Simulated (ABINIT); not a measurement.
# TiPd (Pm-3m) in ABINIT: convergence with k mesh

Aim: find how far k mesh must go before the results for TiPd settle, at PBE. This setting moves, with any that are tied to it; all else stays.

Program: ABINIT 10.8.3 (patched build). These are calculated values, not measurements. Logs are shortened: lines on timing, memory, paths and dates and some standing lists are left out, and cuts for length are marked. The log counts tension as positive stress, the text compression.

## (1) Starting point

It takes space group Pm-3m (No. 221, cubic). Conventional cell: a = 3.180 Å, b = 3.180 Å, c = 3.180 Å, α = 90.00°, β = 90.00°, γ = 90.00°. Around Pd (site symmetry m-3m) lie 8 Ti at 2.75 Å. Ti (site symmetry m-3m) has 8 Pd at 2.75 Å as nearest neighbours.

## (2) With k mesh 2 × 2 × 2

run.abi

```
pp_dirpath "./"
pseudos "Pd.GGA_PBE-JTH.xml, Ti.GGA_PBE-JTH.xml"

acell 3*1.0
rprim
     6.0093290763     0.0000000000     0.0000000000
     0.0000000000     6.0093290763     0.0000000000
     0.0000000000     0.0000000000     6.0093290763
ntypat 2
znucl 46 22
natom 2
typat 1 2
xcart
     0.0000000000     0.0000000000     0.0000000000
     1.5900000000     1.5900000000     1.5900000000 Angstrom

ecut 22.0
pawecutdg 44.0
pawxcdev 0

kptopt 1
ngkpt 2 2 2
nshiftk 1
shiftk 0.0 0.0 0.0

ixc 11

nband 19
occopt 7
tsmear 0.00183747

nstep 100
tolvrs 1.0e-9

iomode 3
prtwf 0
prtden 0
prteig 0
prtebands 0
enunit 2
prtvol 2
```

Potentials or basis: JTH PAW PBE v2.0.

Launch:

```console
abinit run.abi > log 2>&1
```

run.abo:

```text
.Version 10.8.3 of ABINIT
 Symmetries : space group Pm -3 m (#221); Bravais cP (primitive cubic)
================================================================================
 Values of the parameters that define the memory need of the present run
     intxc =       0    ionmov =       0      iscf =      17    lmnmax =      18
     lnmax =       6     mgfft =      27  mpssoang =       3    mqgrid =    3001
     natom =       2  nloc_mem =       2    nspden =       1   nspinor =       1
    nsppol =       1      nsym =      48    n1xccc =       1    ntypat =       2
    occopt =       7   xclevel =       2
       mpw =         532          nfft =       19683          nkpt =           4
 PAW method is used; the additional fine FFT grid is defined by:
   mgfftf=        36    nfftf =     46656
================================================================================
================================================================================

--------------------------------------------------------------------------------
------------- Echo of variables that govern the present computation ------------
--------------------------------------------------------------------------------
 -outvars: echo values of preprocessed input variables --------
            acell      1.0000000000E+00  1.0000000000E+00  1.0000000000E+00 Bohr
              amu      1.06420000E+02  4.78800000E+01
             ecut      2.20000000E+01 Hartree
           enunit           2
              ixc          11
         kptrlatt        2    0    0      0    2    0      0    0    2
          kptrlen      1.20186582E+01
            natom           2
            nband          19
            ngfft          27      27      27
          ngfftdg          36      36      36
             nkpt           4
            nstep         100
             nsym          48
           ntypat           2
           occopt           7
        pawecutdg      4.40000000E+01 Hartree
         pawxcdev           0
           prtden           0
        prtebands           0
           prteig           0
           prtvol           2
[... 265 lines left out ...]
psp_core            :  9.81965225651432E+00
local_psp           : -9.01804734374271E+01
PAW spherical_terms : -9.81495754900733E+00
internal            : -1.87474699219036E+02
'-kT*entropy'       : -7.62873088251638E-15
total_energy        : -1.87474699219036E+02
total_energy_eV     : -5.10144645179831E+03
...

--- !EnergyTermsDC
iteration_state     : {dtset: 1, }
comment             : '"Double-counting" decomposition of free energy'
band_energy         : -1.90282265292404E+01
Ewald energy        : -1.39307694602065E+02
psp_core            :  9.81965225651432E+00
xc_dc               : -2.75958610977409E+01
PAW spherical_terms : -1.13625813108865E+01
internal            : -1.87474711283419E+02
'-kT*entropy'       : -7.62873088251638E-15
total_energy_dc     : -1.87474711283419E+02
total_energy_dc_eV  : -5.10144678008688E+03
...

--- !EnergyTermsWithPAWCore
iteration_state     : {dtset: 1, }
comment             : 'Components of total free energy, including PAW core contributions'
Total energy        : -5.89984229767630E+03
Total energy DC     : -5.89984230974068E+03
Total energy (eV)   : -1.60542887552446E+05
Total energy DC (eV): -1.60542887880734E+05
...

 Cartesian components of stress tensor (hartree/bohr^3)
  sigma(1 1)= -1.85623683E-04  sigma(3 2)=  0.00000000E+00
  sigma(2 2)= -1.85623683E-04  sigma(3 1)=  0.00000000E+00
  sigma(3 3)= -1.85623683E-04  sigma(2 1)=  0.00000000E+00

-Cartesian components of stress tensor (GPa)         [Pressure=  5.4612E+00 GPa]
- sigma(1 1)= -5.46123729E+00  sigma(3 2)=  0.00000000E+00
- sigma(2 2)= -5.46123729E+00  sigma(3 1)=  0.00000000E+00
- sigma(3 3)= -5.46123729E+00  sigma(2 1)=  0.00000000E+00

== END DATASET(S) ==============================================================
================================================================================

 -outvars: echo values of variables after computation  --------
            acell      1.0000000000E+00  1.0000000000E+00  1.0000000000E+00 Bohr
           etotal     -1.8747471128E+02
            fcart     -0.0000000000E+00 -0.0000000000E+00 -0.0000000000E+00
                      -0.0000000000E+00 -0.0000000000E+00 -0.0000000000E+00
            rprim      6.0093290763E+00  0.0000000000E+00  0.0000000000E+00
                       0.0000000000E+00  6.0093290763E+00  0.0000000000E+00
                       0.0000000000E+00  0.0000000000E+00  6.0093290763E+00
           strten     -1.8562368261E-04 -1.8562368261E-04 -1.8562368261E-04
                       0.0000000000E+00  0.0000000000E+00  0.0000000000E+00
           xangst      0.0000000000E+00  0.0000000000E+00  0.0000000000E+00
                       1.5899999989E+00  1.5899999989E+00  1.5899999989E+00
             xred      0.0000000000E+00  0.0000000000E+00  0.0000000000E+00
                       5.0000000000E-01  5.0000000000E-01  5.0000000000E-01
 Calculation completed.
```

It took 9.5 s on 1 thread of Arm Neoverse V2, shared host; peak memory 0.1 GiB.

What came out:

```
Free energy                                           : -5101.4468 eV
Pressure                                              : 5.5 GPa
Valence electrons inside the program's atomic spheres : Pd 17.10; Ti 10.12
```

## (3) With k mesh 4 × 4 × 4

run.abi: that of step 2 with these lines changed.

```diff
@@ -21,3 +21,3 @@
 kptopt 1
-ngkpt 2 2 2
+ngkpt 4 4 4
 nshiftk 1
```

Potentials or basis: JTH PAW PBE v2.0.

Launch:

```console
abinit run.abi > log 2>&1
```

Run time: 15 s. Hardware: 1 thread of Arm Neoverse V2, shared host; peak memory 0.1 GiB.

Results (log left out):

```
Free energy                                           : -5102.3230 eV
Pressure                                              : -0.7 GPa
Band gap on the k mesh                                : none (metal or under the smearing width)
Valence electrons inside the program's atomic spheres : Pd 17.00; Ti 10.07
```

## (4) With k mesh 5 × 5 × 5

run.abi: that of step 3 with these lines changed.

```diff
@@ -21,3 +21,3 @@
 kptopt 1
-ngkpt 4 4 4
+ngkpt 5 5 5
 nshiftk 1
```

Launch:

```console
abinit run.abi > log 2>&1
```

Wall time 18 s (1 thread of Arm Neoverse V2, shared host); peak memory 0.1 GiB.

The run converged. Its results:

- Free energy: -5102.1571 eV
- Pressure: 0.6 GPa
- Band gap on the k mesh: none (metal or under the smearing width)
- Valence electrons inside the program's atomic spheres: Pd 16.99; Ti 10.07

## (5) With k mesh 6 × 6 × 6

run.abi: that of step 4 with these lines changed.

```diff
@@ -21,3 +21,3 @@
 kptopt 1
-ngkpt 5 5 5
+ngkpt 6 6 6
 nshiftk 1
```

Launch:

```console
abinit run.abi > log 2>&1
```

It took 26 s on 1 thread of Arm Neoverse V2, shared host; peak memory 0.11 GiB.

Results (log left out):

```yaml
Free_energy: -5102.2316 eV
Pressure: -0.7 GPa
Band_gap_on_the_k_mesh: none (metal or under the smearing width)
Valence_electrons_inside_the_program's_atomic_spheres: Pd 16.99; Ti 10.08
```

## (6) With k mesh 7 × 7 × 7

run.abi: that of step 5 with these lines changed.

```diff
@@ -21,3 +21,3 @@
 kptopt 1
-ngkpt 6 6 6
+ngkpt 7 7 7
 nshiftk 1
@@ -40,2 +40 @@
 enunit 2
-prtvol 2
```

Potentials or basis: JTH PAW PBE v2.0.

Launch:

```console
abinit run.abi > log 2>&1
```

Run time: 25 s. Hardware: 1 thread of Arm Neoverse V2, shared host; peak memory 0.11 GiB.

It converged, with:

| Item | Value |
| --- | --- |
| Free energy | -5102.2518 eV |
| Pressure | -0.6 GPa |
| Band gap on the k mesh | none (metal or under the smearing width) |
| Valence electrons inside the program's atomic spheres | Pd 16.99; Ti 10.07 |

## (7) With k mesh 8 × 8 × 8

run.abi: that of step 6 with these lines changed.

```diff
@@ -21,3 +21,3 @@
 kptopt 1
-ngkpt 7 7 7
+ngkpt 8 8 8
 nshiftk 1
```

Launch:

```console
abinit run.abi > log 2>&1
```

Wall time 37 s (1 thread of Arm Neoverse V2, shared host); peak memory 0.12 GiB.

The run converged. Its results:

```
Free energy                                           : -5102.2245 eV
Pressure                                              : -0.3 GPa
Band gap on the k mesh                                : none (metal or under the smearing width)
Valence electrons inside the program's atomic spheres : Pd 16.99; Ti 10.07
```

## (8) With k mesh 10 × 10 × 10

run.abi: that of step 7 with these lines changed.

```diff
@@ -21,3 +21,3 @@
 kptopt 1
-ngkpt 8 8 8
+ngkpt 10 10 10
 nshiftk 1
```

Launch:

```console
abinit run.abi > log 2>&1
```

It took 71 s on 1 thread of Arm Neoverse V2, shared host; peak memory 0.13 GiB.

The run converged. Its results:

```yaml
Free_energy: -5102.2416 eV
Pressure: -0.4 GPa
Band_gap_on_the_k_mesh: none (metal or under the smearing width)
Valence_electrons_inside_the_program's_atomic_spheres: Pd 16.99; Ti 10.07
```

## (9) With k mesh 12 × 12 × 12

run.abi: that of step 8 with these lines changed.

```diff
@@ -21,3 +21,3 @@
 kptopt 1
-ngkpt 10 10 10
+ngkpt 12 12 12
 nshiftk 1
```

Potentials or basis: JTH PAW PBE v2.0.

Launch:

```console
abinit run.abi > log 2>&1
```

Run time: 86 s. Hardware: 1 thread of Arm Neoverse V2, shared host; peak memory 0.15 GiB.

The run converged. Its results:

* Free energy: -5102.2389 eV
* Pressure: -0.6 GPa
* Band gap on the k mesh: none (metal or under the smearing width)
* Valence electrons inside the program's atomic spheres: Pd 16.99; Ti 10.07

## (10) The series at a glance

| k mesh | energy less the tightest run, at zero smearing (meV/atom) | pressure (GPa) | SCF cycles | CPU time (s) | peak memory (GiB) |
| --- | --- | --- | --- | --- | --- |
| 2 × 2 × 2 | 395.10 | 5.46 | 32 | 9.5 | 0.1 |
| 4 × 4 × 4 | -40.14 | -0.66 | 29 | 15 | 0.1 |
| 5 × 5 × 5 | 42.21 | 0.55 | 31 | 18 | 0.1 |
| 6 × 6 × 6 | 4.67 | -0.70 | 29 | 26 | 0.11 |
| 7 × 7 × 7 | -6.17 | -0.64 | 26 | 25 | 0.11 |
| 8 × 8 × 8 | 7.69 | -0.26 | 25 | 37 | 0.12 |
| 10 × 10 × 10 | -1.72 | -0.37 | 32 | 71 | 0.13 |
| 12 × 12 × 12 | 0.00 | -0.56 | 26 | 86 | 0.15 |

Not settled before the last step: the energy (to 1 meV/atom), the pressure (to 0.1 GPa). Meshes of other sizes hit other points, so gaps and Fermi surfaces needn't settle smoothly. The tightest run that finished is the yardstick and may itself not be fully converged.
